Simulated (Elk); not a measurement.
**GaAs under changes of volume**

One of the cells (22.590 Å³/atom); the others are scaled copies at fixed shape and fractional positions:

```
As Ga
1.0
     0.00000    2.82685    2.82685
     2.82685    0.00000    2.82685
     2.82685    2.82685    0.00000
As Ga
1 1
Direct
  0.75000 0.75000 0.75000
  0.00000 0.00000 0.00000
```

* Program: Elk 11.2.3 (patched build)
* Functional: PBEsol
* Potentials or basis: APW+lo converged
* rgkmax: 10
* k mesh: 8 × 8 × 8
* Occupations: fermi-dirac, width 0.05 eV
* Spin: no spin polarisation

```tsv
volume (Å³/atom)	energy over the lowest point (meV/atom)	gap on the mesh (eV)
21.234	?	?
21.686	9.73	0.75
22.138	2.63	0.60
22.590	0.00	0.44
23.041	1.35	0.30
23.493	6.24	0.16
23.945	14.21	none
```

Problem. What does the run at 21.234 Å³/atom give?

Solution. Energy over the lowest point 21.76 meV/atom; gap on the mesh 0.91 eV.

Worked out: A Birch-Murnaghan fit of order 3 (a polynomial in V^(-2/3)) to the other rows has its minimum at 22.65 Å³/atom with B0 = V·E''(V) = 69 GPa and B' = 5.1. It gives 21.92 meV/atom at 21.234 Å³/atom, against the run's 21.76.

Energies are extrapolated to zero smearing.

Caveats: some core charge leaks from the spheres.

A mesh can miss the band edges. Spin-orbit coupling on As, Ga is left out.

A gap of «none» marks a metal or a gap under the smearing width.

Cost: 7 timed runs behind this (PBEsol equation of state; inputs of 2 atoms) needed 73 to 86 s of wall time each (median 79 s), on 4 threads of Arm Neoverse V2. Launch command: `OMP_NUM_THREADS=4 elk`. The hosts were shared, so the times are rough.
